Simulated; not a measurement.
The system is ZnCdSe2.

```
CELL_PARAMETERS angstrom
4.15045 0.00000 0.00000
0.00000 4.15045 0.00000
0.00000 0.00000 5.96197
ATOMIC_POSITIONS crystal
Cd 0.00000 0.00000 0.00000
Se 0.50000 0.00000 0.27392
Se 0.00000 0.50000 0.72608
Zn 0.50000 0.50000 0.50000
```

The cell comes from a database or a generator and needn't be the stable form of this composition.

Base run:

* Program: an electronic-structure code
* Functional: PBEsol
* Potentials or basis: built-in PAW
* Cutoff: 420 eV (not typed: the program's choice for these potentials)
* k mesh: 5 × 5 × 4
* Occupations: fermi-dirac, width 0.05 eV
* Spin: no spin polarisation

Its results: band gap on the k mesh 0.66 eV, direct; pressure -1.3 GPa; largest force 0.049 eV/Å.

The run is repeated on the same cell with these changes: functional from PBEsol to revPBE. What comes out?

Band gap on the k mesh 0.91 eV, direct; pressure 3.2 GPa; largest force 0.031 eV/Å.

revPBE binds less tightly than PBEsol, so the same cell stands under more pressure.

Caveats: the PAW data sets come from PBE, with cores solved anew for the run's functional, which leaves a small shift of forces and pressure.

Wall time of the runs with 4 atoms in the input: PBEsol band structure, 16 s; revPBE band structure, 23 s. They ran on 2 threads of Intel Xeon Platinum 8259CL (Skylake/Cascade Lake). Each time covers all that its run computed. The hosts were shared with other jobs. The program was a development build.
